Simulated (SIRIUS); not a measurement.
# GaAs (F-43m) in SIRIUS: reference runs

Aim: a first look at GaAs with PBE, on the cell as given and on a disturbed one.

Everything below comes from runs of SIRIUS, more than one build. Logs are shortened: lines on timing, memory, paths and dates and some standing lists are left out, and cuts for length are marked. The log counts tension as positive stress, the text compression.

**Measured values to compare with.**

From “Evidence of valence band perturbations in GaAsN/GaAs(001): A combined variable-angle spectroscopic ellipsometry and modulated photoreflectance investigation”, 2008, arxiv:0805.2212, for a bulk crystal of GaAs at 300 K: band gap 1.412 ± 0.01 eV (direct).

The runs below are set against these values where they give the same quantity.

### 1 The structure

Symmetry: F-43m, No. 216, cubic system. Conventional cell: a = 5.654 Å, b = 5.654 Å, c = 5.654 Å, α = 90.00°, β = 90.00°, γ = 90.00°. As (site symmetry -43m) is surrounded by 4 Ga at 2.45 Å. Around Ga (site symmetry -43m) lie 4 As at 2.45 Å.

### 2 Single point, PBE

The input, sirius.json:

```json
{
  "control": {
    "processing_unit": "cpu",
    "verbosity": 2,
    "num_bands_to_print": 22,
    "print_forces": true,
    "print_stress": true
  },
  "parameters": {
    "electronic_structure_method": "pseudopotential",
    "xc_functionals": ["XC_GGA_X_PBE", "XC_GGA_C_PBE"],
    "gk_cutoff": 9.2,
    "pw_cutoff": 18.4,
    "ngridk": [8, 8, 8],
    "shiftk": [0, 0, 0],
    "smearing": "fermi_dirac",
    "smearing_width": 0.0018374661,
    "num_bands": 22,
    "num_mag_dims": 0,
    "num_dft_iter": 100,
    "energy_tol": 1e-08,
    "density_tol": 1e-06
  },
  "iterative_solver": {
    "type": "davidson",
    "min_tolerance": 1e-10
  },
  "mixer": {
    "type": "anderson",
    "beta": 0.7,
    "max_history": 8
  },
  "settings": {
    "tol_ne": 1e-10
  },
  "unit_cell": {
    "lattice_vectors": [
      [0.0, 5.341972295398, 5.341972295398],
      [5.341972295398, 0.0, 5.341972295398],
      [5.341972295398, 5.341972295398, 0.0]
    ],
    "atom_coordinate_units": "lattice",
    "atom_types": ["As", "Ga"],
    "atom_files": {
      "Ga": "Ga.json",
      "As": "As.json"
    },
    "atoms": {
      "As": [
        [0.75, 0.75, 0.75]
      ],
      "Ga": [
        [0.0, 0.0, 0.0]
      ]
    }
  }
}
```

Potentials or basis: PseudoDojo 0.4.1 PBE standard (scalar relativistic).

The run is started by

```sh
$ upf_to_json Ga.upf
$ upf_to_json As.upf
$ OMP_NUM_THREADS=1 sirius.scf --input=sirius.json --output=out.json --task=0
```

What it wrote:

```text
[info] SIRIUS version : 7.10.0
[info] number of MPI ranks           : 1
[info] MPI grid                      : 1 1
[info] maximum number of OMP threads : 1
[fft] FFT context for density and potential
[fft] =====================================
[fft]   comm size                             : 1
[fft]   plane wave cutoff                     : 18.4
[fft]   grid size                             : 48 48 48   total : 110592
[fft]   grid limits                           : -23 24   -23 24   -23 24
[fft]   number of G-vectors within the cutoff : 15976
[fft]   local number of G-vectors             : 15976
[fft]   number of G-shells                    : 865
[fft] FFT context for coarse grid
[fft] =====================================
[fft]   comm size                             : 1
[fft]   plane wave cutoff                     : 18.4
[fft]   grid size                             : 48 48 48   total : 110592
[fft]   grid limits                           : -23 24   -23 24   -23 24
[fft]   number of G-vectors within the cutoff : 15976
[fft]   local number of G-vectors             : 15976
[fft]   number of G-shells                    : 865
[unit cell] lattice vectors
[unit cell]   a1 :       0.0000000000      5.3419722954      5.3419722954
[unit cell]   a2 :       5.3419722954      0.0000000000      5.3419722954
[unit cell]   a3 :       5.3419722954      5.3419722954      0.0000000000
[unit cell] reciprocal lattice vectors
[unit cell]   b1 :      -0.5880960214      0.5880960214      0.5880960214
[unit cell]   b2 :       0.5880960214     -0.5880960214      0.5880960214
[unit cell]   b3 :       0.5880960214      0.5880960214     -0.5880960214
[unit cell] unit cell volume :       304.88417977 [a.u.^3]
[unit cell] 1/sqrt(omega)    :         0.05727071
[unit cell] MT volume        :         0.00000000 ( 0.00%)
[unit cell] IT volume        :       304.88417977 (100.00%)
[unit cell] number of atom types : 2
[unit cell] type id : 0 symbol : As mt_radius :  13.570000 num_atoms : 1
[unit cell] type id : 1 symbol : Ga mt_radius :  19.010000 num_atoms : 1
[unit cell] total number of atoms : 2
[unit cell] number of symmetry classes : 2
[unit cell] number of PAW atoms : 0
[unit cell] atom id  type id  class id             position                      vector_field
[unit cell] ------------------------------------------------------------------------------------------
[unit cell]      0        0        0      0.75000   0.75000   0.75000      0.00000   0.00000   0.00000
[unit cell]      1        1        1      0.00000   0.00000   0.00000      0.00000   0.00000   0.00000
[unit cell] atom id         position (Cartesian, a.u.)
[unit cell] ---------------------------------------------
[unit cell]      0       8.012958    8.012958    8.012958
[unit cell]      1       0.000000    0.000000    0.000000
[unit cell] class id : 0 atom id : 0
[unit cell] class id : 1 atom id : 1
[unit cell] minimum bond length:     4.626284
[unit cell] total number of pseudo wave-functions: 18
[sym] space group number   : 216
[sym] international symbol : F-43m
[sym] Hall symbol          : F -4 2 3
[sym] space group transformation matrix :
[sym]   0.0000  0.5000  0.5000
[sym]  -0.5000 -0.5000  0.0000
[sym]   0.5000  0.0000  0.5000
[sym] space group origin shift :
[sym]   0.0000  0.0000  0.0000
[sym] number of space group operations  : 24
[sym] number of magnetic group operations : 24
[sym] metric tensor error: 0.0000e+00
[sym] rotation matrix error: 2.8737e-17
[sym] symmetry operations
[... list of symmetry operations ...]
[... 319 lines left out ...]
[diagonalize] average number of iterations: 1.86207
[diagonalize] Lowest band energies
[diagonalize] ik:    0   -0.970653   -0.970653   -0.970653   -0.970304   -0.970304   -0.220978   -0.220978   -0.220978   -0.218134   -0.218134   -0.144293    0.323410    0.323410    0.323410    0.342361    0.460996    0.460996    0.460996    0.602910    0.697021    0.697021    0.749117
[diagonalize] ik:    1   -0.970652   -0.970649   -0.970649   -0.970303   -0.970303   -0.221473   -0.220847   -0.220847   -0.218140   -0.218140   -0.137593    0.251312    0.314758    0.314758    0.381948    0.473765    0.473765    0.477847    0.637352    0.665257    0.665257    0.724582
[diagonalize] ik:    2   -0.970649   -0.970637   -0.970637   -0.970300   -0.970300   -0.222557   -0.220565   -0.220565   -0.218122   -0.218122   -0.118887    0.171442    0.298547    0.298547    0.376864    0.492794    0.492794    0.542400    0.653633    0.656337    0.656337    0.762536
[diagonalize] ik:    3   -0.970646   -0.970627   -0.970627   -0.970296   -0.970296   -0.223526   -0.220341   -0.220341   -0.218043   -0.218043   -0.093849    0.107305    0.286037    0.286037    0.364867    0.496088    0.496088    0.604608    0.653947    0.699412    0.699412    0.828068
[diagonalize] ik:    4   -0.970645   -0.970622   -0.970622   -0.970295   -0.970295   -0.223902   -0.220269   -0.220269   -0.217989   -0.217989   -0.079592    0.079690    0.281539    0.281539    0.360303    0.494237    0.494237    0.608946    0.705785    0.761754    0.761754    0.783688
[diagonalize] ...
[diagonalize] ik:   24   -0.970667   -0.970608   -0.970598   -0.970314   -0.970278   -0.224447   -0.219716   -0.219529   -0.218699   -0.217832   -0.070850    0.101396    0.211794    0.232563    0.420894    0.441272    0.554591    0.641703    0.692326    0.758758    0.814373    0.848203
[diagonalize] ik:   25   -0.970654   -0.970617   -0.970593   -0.970309   -0.970281   -0.224550   -0.219805   -0.219447   -0.218553   -0.217940   -0.056349    0.083631    0.189021    0.226058    0.433844    0.496616    0.540502    0.611929    0.671039    0.772737    0.798937    0.848126
[diagonalize] ik:   26   -0.970641   -0.970628   -0.970599   -0.970304   -0.970286   -0.224362   -0.219950   -0.219571   -0.218408   -0.218033   -0.061488    0.089829    0.183766    0.238609    0.446315    0.516199    0.523360    0.607422    0.644328    0.707891    0.841897    0.856643
[diagonalize] ik:   27   -0.970671   -0.970602   -0.970588   -0.970316   -0.970274   -0.224849   -0.219478   -0.219310   -0.218784   -0.217804   -0.051483    0.076354    0.208105    0.211645    0.417751    0.425050    0.623044    0.630586    0.728201    0.776639    0.814498    0.823279
[diagonalize] ik:   28   -0.970644   -0.970629   -0.970588   -0.970308   -0.970281   -0.224602   -0.219820   -0.219363   -0.218513   -0.217999   -0.050419    0.079999    0.193673    0.200782    0.493389    0.497114    0.522614    0.545913    0.730411    0.774804    0.812897    0.829617
[find] Charges and magnetic moments
[find] --------------------------------------------------------------------------------
[find] total charge          : 28.000000
[find] Energy
[find] --------------------------------------------------------------------------------
[find] valence_eval_sum               :     -10.86997042
[find] <rho|V^{XC}>                   :     -29.56341858
[find] <rho|E^{XC}>                   :     -44.72079608
[find] <mag|B^{XC}>                   :       0.00000000
[find] <rho|V^{H}>                    :     114.72141766
[find] one-electron contribution      :     -96.02796949 (Ha),    -192.05593898 (Ry)
[find] hartree contribution           :      57.36070883
[find] xc contribution                :     -44.72079608
[find] ewald contribution             :     -99.17641689
[find] PAW contribution               :       0.00000000
[find] smearing (-TS)                 :      -0.00000093
[find] SCF correction                 :       0.00000036
[find] Total energy                   :    -182.56447326 (Ha),    -365.12894652 (Ry)
[find] Free energy (E-TS)             :    -182.56447419 (Ha),    -365.12894837 (Ry)
[find] band gap (eV)                  :       0.51568809
[find] Efermi                         :       0.33395764
[find] iteration : 15, RMS : 7.992410529493e-09, energy difference : 2.387423592154e-12
[find] Hartree energy of density residual : 7.008303762735e-15
[find] bands are converged : true
[find] iterative solver converged : true
[find] converged after 16 SCF iterations!
[find] Charges and magnetic moments
[find] --------------------------------------------------------------------------------
[find] total charge          : 28.000000
[find] Energy
[find] --------------------------------------------------------------------------------
[find] valence_eval_sum               :     -10.86997042
[find] <rho|V^{XC}>                   :     -29.56341858
[find] <rho|E^{XC}>                   :     -44.72079608
[find] <mag|B^{XC}>                   :       0.00000000
[find] <rho|V^{H}>                    :     114.72141766
[find] one-electron contribution      :     -96.02796949 (Ha),    -192.05593898 (Ry)
[find] hartree contribution           :      57.36070883
[find] xc contribution                :     -44.72079608
[find] ewald contribution             :     -99.17641689
[find] PAW contribution               :       0.00000000
[find] smearing (-TS)                 :      -0.00000093
[find] SCF correction                 :       0.00000036
[find] Total energy                   :    -182.56447326 (Ha),    -365.12894652 (Ry)
[find] Free energy (E-TS)             :    -182.56447419 (Ha),    -365.12894837 (Ry)
[find] band gap (eV)                  :       0.51568809
[find] Efermi                         :       0.33395764
[ground_state] === stress tensor components [kbar] ===
[ground_state] === stress_kin ===
[ground_state] -89358.801450   -0.000000    0.000000
[ground_state]    -0.000000-89358.801450    0.000000
[ground_state]     0.000000    0.000000-89358.801450
[ground_state] === stress_har ===
[ground_state] -18450.832688   -0.000000    0.000000
[ground_state]    -0.000000-18450.832688    0.000000
[ground_state]     0.000000    0.000000-18450.832688
[ground_state] === stress_ewald ===
[ground_state] 31901.409728    0.000000    0.000000
[ground_state]     0.00000031901.409728   -0.000000
[ground_state]     0.000000   -0.00000031901.409728
[ground_state] === stress_vloc ===
[ground_state]   524.574815    0.000000    0.000000
[ground_state]     0.000000  524.574815   -0.000000
[ground_state]     0.000000   -0.000000  524.574815
[ground_state] === stress_xc ===
[ground_state] -14081.714202   -0.000000    0.000000
[ground_state]    -0.000000-14081.714202    0.000000
[ground_state]     0.000000    0.000000-14081.714202
[ground_state] === stress_core ===
[ground_state] 24175.839899    0.000000    0.000000
[ground_state]     0.00000024175.839899   -0.000000
[ground_state]     0.000000   -0.00000024175.839899
[ground_state] === stress_nonloc ===
[ground_state] 65255.718203    0.000000    0.000000
[ground_state]     0.00000065255.718203   -0.000000
[ground_state]     0.000000   -0.00000065255.718203
[ground_state] === stress_us_nl ===
[ground_state] 65255.718203    0.000000    0.000000
[ground_state]     0.00000065255.718203   -0.000000
[ground_state]     0.000000   -0.00000065255.718203
[ground_state] === stress_total ===
[ground_state]   -33.805695   -0.000000    0.000000
[ground_state]    -0.000000  -33.805695    0.000000
[ground_state]     0.000000    0.000000  -33.805695
[ground_state] ==== total Forces in Ha/bohr =====
[ground_state] atom:    0, force:      -0.0000000     -0.0000000      0.0000000
[ground_state] atom:    1, force:      -0.0000000     -0.0000000      0.0000000
[ground_state] ==== ultrasoft contribution from Qij =====
[ground_state] atom:    0, force:       0.0000000      0.0000000      0.0000000
[ground_state] atom:    1, force:       0.0000000      0.0000000      0.0000000
[ground_state] ==== non-local contribution from Beta-projector =====
[ground_state] atom:    0, force:      -0.0000000      0.0000000      0.0000000
[ground_state] atom:    1, force:       0.0000000      0.0000000      0.0000000
[ground_state] ==== contribution from local potential =====
[ground_state] atom:    0, force:      -0.0000000     -0.0000000      0.0000000
[ground_state] atom:    1, force:       0.0000000     -0.0000000      0.0000000
[ground_state] ==== contribution from core density =====
[ground_state] atom:    0, force:      -0.0000000     -0.0000000      0.0000000
[ground_state] atom:    1, force:      -0.0000000     -0.0000000      0.0000000
[ground_state] ==== Ewald forces from ions =====
[ground_state] atom:    0, force:       0.0000000      0.0000000      0.0000000
[ground_state] atom:    1, force:       0.0000000      0.0000000      0.0000000
[~DFT_ground_state] local op. applied: 20967
[~DFT_ground_state] evp. work count: 3572.66
[~DFT_ground_state] number of iterative solver steps: 1303
```

Run time: 74 s. Hardware: 1 thread of Arm Neoverse V1, shared host; peak memory 0.41 GiB.

What came out:

```
Free energy            : -4967.8324 eV
Pressure               : 3.4 GPa
Band gap on the k mesh : 0.52 eV
```

### 3 Single point, PBE (atoms moved at random, drawn with an rms of 0.05 Å)

Edit sirius.json of step 2 so:

```diff
@@ -44,4 +44,4 @@
     "atom_files": {
-      "Ga": "Ga.json",
-      "As": "As.json"
+      "As": "As.json",
+      "Ga": "Ga.json"
     },
@@ -49,6 +49,6 @@
       "As": [
-        [0.75, 0.75, 0.75]
+        [0.757905, 0.739783, 0.759421]
       ],
       "Ga": [
-        [0.0, 0.0, 0.0]
+        [0.009646, 0.00933, -0.020551]
       ]
```

Potentials or basis: PseudoDojo 0.4.1 PBE standard (scalar relativistic).

The run is started by

```sh
$ upf_to_json As.upf
$ upf_to_json Ga.upf
$ OMP_NUM_THREADS=1 sirius.scf --input=sirius.json --output=out.json --task=0
```

Run time: 3.7 min. Hardware: 1 thread of Intel Xeon 6975P-C (Granite Rapids), shared host; peak memory 2.1 GiB.

Results (log left out):

```
Free energy            : -4967.7843 eV
Pressure               : 3.7 GPa
Largest force          : 0.894 eV/Å
Band gap on the k mesh : 0.20 eV
```

Forces in eV/Å, atoms in the order of the input:
```
As  -0.154 -0.714  0.515
Ga   0.154  0.714 -0.514
```

Stress tensor (GPa, compression positive):
```
 3.79 -1.54  2.14
-1.54  3.58  0.48
 2.14  0.48  3.68
```

### 4 How close it comes

Step 2. Against the measured gap of GaAs, 1.412 eV (direct; 300 K; “Evidence of valence band perturbations in GaAsN/GaAs(001): A combined variable-angle spectroscopic ellipsometry and modulated photoreflectance investigation”, 2008, arxiv:0805.2212), the calculated 0.52 eV is off by -0.90 eV. 3 values of this kind are on record (1.412 to 1.51 eV); this one was drawn at random among those near their median, those with a stated uncertainty first. Spin-orbit coupling on As, Ga is left out. The value is that of PBE on a finite k mesh, which can miss the band edges, without temperature or zero-point motion. Semilocal functionals fall short of measured gaps as a rule.
